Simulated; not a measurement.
## AlN (F-43m), ideal shear of a crystal plane

Computed with DFT r2SCAN, scalar-relativistic, plane waves, PAW. Settings: plane waves to 500 eV, k-mesh 8×8×2 (Γ-centred), Gaussian smearing 0.05 eV. No spin polarisation. Energies are free energies at this smearing, counted from the undisturbed cell; pressure is positive in compression.

The starting cell (as given, not relaxed at this level; it stands at 0.3 GPa; this zinc-blende form isn't the usual structure):

```xyz
12
Lattice="2.1840 -2.1840 0.0000 2.1840 0.0000 -2.1840 8.7360 8.7360 8.7360" Properties=species:S:1:pos:R:3 pbc="T T T"
Al    3.4577   -0.9103   -0.9103
Al    7.8257    7.8257    7.8257
Al    3.4577    1.2737    1.2737
Al    7.8257    3.4577    3.4577
Al    3.4577    3.4577    3.4577
Al    7.8257    5.6417    5.6417
N     6.7337    2.3657    2.3657
N     2.3657    2.3657    2.3657
N     6.7337    4.5497    4.5497
N    11.1017    6.7337    6.7337
N     6.7337    6.7337    6.7337
N     2.3657    0.1817    0.1817
```

The cut lies on the cell's a–b face, a (1 -1 1) plane (indices in the standard cell, whose axes needn't be the Cartesian ones shown) of area 8.26 Å², between layers 1.89 Å apart. Vector c is tilted by f times 1·a + 0·b (length 3.089 Å) with the atoms' Cartesian places fixed: one unrelaxed fault a cell. The traction is dγ/du, the slope of γ against the slip u in Å. Some rows repeat others by symmetry and weren't run.

| f | γ (mJ/m²) | traction (GPa) |
| --- | --- | --- |
| 0.0000 | 0 | 0.0 |
| 0.1000 | 215 | 13.9 |
| 0.2000 | 834 | 25.4 |
| 0.3000 | 1699 | 28.7 |
| 0.4000 | 2468 | 19.0 |
| 0.5000 | 2776 | 0.0 |
| 0.6000 | 2468 | -19.0 |
| 0.7000 | 1699 | -28.7 |
| 0.8000 | 834 | -25.4 |
| 0.9000 | 215 | -13.9 |

Problem. Read off the first barrier and the stress needed to climb it, and compare with Frenkel's sinusoid.

Solution. The first sampled maximum lies at f = 0.500, a slip of 1.54 Å, with γ ≈ 2776 mJ/m², which stands in for the unstable fault energy γ_us, and the steepest sampled slope before it is 28.7 GPa. A sinusoid γ = γ_us sin²(πu/λ) with its maximum there has λ = 3.09 Å and a largest slope πγ_us/λ = 28.2 GPa (1 mJ/m² per Å = 0.01 GPa). The stand-in is too high: the stress and forces give a traction of 21.9 GPa across the line at this point, so it is no saddle, and slip that bends off the line crosses lower.

Problem. Is there a metastable fault on this line?

Solution. Apart from points where γ returns to about zero, no local minimum shows among the samples, so at this sampling the line offers no fault for a dislocation to split on; a fault can still lie off the line.

The cut is rigid; relaxing the faces lowers these energies and usually the stresses.